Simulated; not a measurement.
Clean, relaxed (001) surface of Mo$_{2}$N, space group I4_1/amd (No. 141) (top face towards +c; atoms held fixed, by place in the list: 1, 2, 3, 4, 5, 6):

```yaml
crystal:
  lattice:
    - [4.25344, 0.00000, 0.00000]
    - [0.00000, 4.25344, 0.00000]
    - [0.00000, 0.00000, 23.19359]
  atoms:
    - { symbol: Mo, position: [0.50000, 0.50000, 0.36648] }
    - { symbol: N, position: [0.50000, 0.00000, 0.37018] }
    - { symbol: Mo, position: [0.00000, 0.00000, 0.37388] }
    - { symbol: Mo, position: [0.00000, 0.50000, 0.45303] }
    - { symbol: N, position: [0.50000, 0.50000, 0.45673] }
    - { symbol: Mo, position: [0.50000, 0.00000, 0.46042] }
    - { symbol: Mo, position: [0.00000, 0.00000, 0.54896] }
    - { symbol: N, position: [0.00000, 0.50000, 0.54445] }
    - { symbol: Mo, position: [0.50000, 0.50000, 0.55368] }
    - { symbol: Mo, position: [0.50000, 0.00000, 0.62628] }
    - { symbol: N, position: [0.00000, 0.00000, 0.64348] }
    - { symbol: Mo, position: [0.00000, 0.50000, 0.63067] }
```

Theory: DFT PBE, scalar-relativistic, plane waves, PAW. Plane waves to 420 eV, a k mesh through Γ of 7×7×1 on the computed 12-atom cell and Gaussian smearing (0.10 eV); no spin polarisation. The cell repeats along c with a dipole correction in the vacuum.

E_ads counts from the clean slab and the free adsorbate (spin-polarised where it has unpaired electrons); negative means bound. With the adsorbate the cell is lengthened along c to keep the vacuum.

Problem. Mg (atom) is put at the hollow (Mo-Mo) at (0.25, 0.25) site, one adsorbate per 18.1 Å². What structure does it relax to?

Solution. E_ads = -1.85 eV. Contacts: Mg–Mo 2.92 Å, Mg–Mo 2.94 Å.

```yaml
crystal:
  lattice:
    - [4.25344, 0.00000, 0.00000]
    - [0.00000, 4.25344, 0.00000]
    - [0.00000, 0.00000, 25.19359]
  atoms:
    - { symbol: Mo, position: [0.50000, 0.50000, 0.33739] }
    - { symbol: N, position: [0.50000, 0.00000, 0.34079] }
    - { symbol: Mo, position: [0.00000, 0.00000, 0.34420] }
    - { symbol: Mo, position: [0.00000, 0.50000, 0.41706] }
    - { symbol: N, position: [0.50000, 0.50000, 0.42047] }
    - { symbol: Mo, position: [0.50000, 0.00000, 0.42387] }
    - { symbol: Mo, position: [0.00024, 0.99999, 0.50278] }
    - { symbol: N, position: [0.00011, 0.49999, 0.49950] }
    - { symbol: Mo, position: [0.50005, 0.50027, 0.50849] }
    - { symbol: Mo, position: [0.50003, 0.00032, 0.57901] }
    - { symbol: N, position: [0.00003, 0.00046, 0.58587] }
    - { symbol: Mo, position: [0.00018, 0.50030, 0.58054] }
    - { symbol: Mg, position: [0.50019, 0.50037, 0.65966] }
```

Each end is the local minimum or symmetric point that its start leads to. The slab is only 6.2 Å thick, so the energies aren't converged with thickness.

Wall-clock times, where recorded: PBE single point, 8.5 s on one thread (processor not recorded); PBE relaxation (3 runs, 12 to 13 atoms), 3.7 to 15 min each on 2 threads of Arm Neoverse V1; PBE cell relaxation (6 atoms), 4.3 min on one thread of Arm Neoverse V1. Launch command of the longest: `dft run input.yaml --threads 2 --pin off --max-ram 5120MiB --backend cpu --events-out ev --progress --plain --runs-dir out`. Each time covers all that its run computed. Some hosts were shared, so the times are rough. The program was a development build.
